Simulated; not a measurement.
Input and command of a calculation (plane waves; scalar-relativistic PAW potentials unless the input names others):

```yaml
crystal:
  lattice:
    - [2.5640643957, 0.0, 0.0]
    - [0.0, 3.5490149748, 0.0]
    - [0.0, 0.0, 3.5490149748]
  atoms:
    - { symbol: BEx, position: [0.75, 0.75, 0.75] }
    - { symbol: Be, position: [0.25, 0.25, 0.75] }
    - { symbol: Be, position: [0.25, 0.75, 0.25] }
    - { symbol: Be, position: [0.75, 0.25, 0.25] }
basis:
  ecutwfc: 420
kpoints:
  mp_grid: { grid: [16, 12, 12] }
hamiltonian:
  xc: pbe
  dispersion: d3bj
scf:
  occupations: { method: gaussian, width: 0.1 }
  max_iter: 60
output:
  forces: true
  eigenvalues: true
  stress: true
```

```bash
dft run input.yaml --threads 1 --pin off --max-ram 2560MiB --backend cpu --events-out ev --progress --plain --runs-dir out
```

Problem. Will this input run?

Solution. The program refuses it, because of an unknown element (crystal.atoms[0].symbol: "Be" → "BEx"). With the sound run's settings it is accepted.

Abridged log:
```
Error: YAML parse error: error: line 7 column 17: `BEx` is not an element symbol (H … Og, case-exact)
 --> <input>:7:17
  |
5 |     - [0.0, 0.0, 3.5490149748]
6 |   atoms:
7 |     - { symbol: BEx, position: [0.75, 0.75, 0.75] }
  |                 ^ `BEx` is not an element symbol (H … Og, case-exact)
8 |     - { symbol: Be, position: [0.25, 0.25, 0.75] }
9 |     - { symbol: Be, position: [0.25, 0.75, 0.25] }
  |
```